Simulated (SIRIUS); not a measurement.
## LaSe in SIRIUS: convergence with wave cutoff

Input of the first run (wave cutoff 171.5 eV); the others differ in this setting and in those tied to it:

File sirius.json:

```json
{
  "control": {
    "processing_unit": "cpu",
    "verbosity": 2,
    "num_bands_to_print": 16,
    "print_forces": true,
    "print_stress": true
  },
  "parameters": {
    "electronic_structure_method": "pseudopotential",
    "xc_functionals": ["XC_LDA_X", "XC_LDA_C_PW"],
    "gk_cutoff": 3.55,
    "pw_cutoff": 10.05,
    "ngridk": [4, 4, 4],
    "shiftk": [0, 0, 0],
    "smearing": "methfessel_paxton",
    "smearing_width": 0.0018374661,
    "num_bands": 16,
    "num_mag_dims": 0,
    "num_dft_iter": 100,
    "energy_tol": 1e-08,
    "density_tol": 1e-06
  },
  "iterative_solver": {
    "type": "davidson",
    "min_tolerance": 1e-10
  },
  "mixer": {
    "type": "anderson",
    "beta": 0.7,
    "max_history": 8
  },
  "settings": {
    "tol_ne": 1e-10
  },
  "unit_cell": {
    "lattice_vectors": [
      [0.0, 5.725870157616, 5.725870157616],
      [5.725870157616, 0.0, 5.725870157616],
      [5.725870157616, 5.725870157616, 0.0]
    ],
    "atom_coordinate_units": "lattice",
    "atom_types": ["La", "Se"],
    "atom_files": {
      "La": "La.json",
      "Se": "Se.json"
    },
    "atoms": {
      "La": [
        [0.011392, -0.000941, 0.0003]
      ],
      "Se": [
        [0.490309, 0.514585, 0.504184]
      ]
    }
  }
}
```

Potentials or basis: JTH 2.0 LDA (PAW).

Run with:

```bash
$ upf_to_json La.LDA_PW-JTH.UPF
$ upf_to_json Se.LDA_PW-JTH.UPF
$ OMP_NUM_THREADS=1 sirius.scf --input=sirius.json --output=out.json --task=0
```

The cell isn't the ideal one: atoms moved at random, drawn with an rms of 0.1 Å.

Hardware: 1 thread of Arm Neoverse V1, with other jobs on the host.

```
wave cutoff  pressure (GPa)  largest force (eV/Å)  SCF cycles  CPU time (s)  peak memory (GiB)
   171.5 eV           -6.15                 0.482          26            52               0.22
   246.9 eV           -3.27                 0.469          27            59               0.29
   336.1 eV           -2.85                 0.467          27            74               0.41
     439 eV           -2.84                 0.467          27            77               0.53
   555.5 eV           -2.83                 0.467          30           110               0.68
   685.9 eV           -2.82                 0.467          28           130               0.85
   905.9 eV           -2.82                 0.467          30           190                1.2
  1159.1 eV           -2.81                 0.467          31           250                1.6
```

Against the tightest run, the pressure stays within 0.1 GPa from 336.1 eV on; the largest force stays within 0.005 eV/Å from 246.9 eV on. The tightest run that finished is the yardstick and may itself not be fully converged.

Caveat, for the tightest run too: the k mesh is coarse (spacing up to 0.45 Å⁻¹), so the values aren't converged; this version's Methfessel-Paxton entropy term is faulty, so the free energy in the log is wrong and no energy is listed. The run has no spin-orbit coupling, so splittings on La are missing.
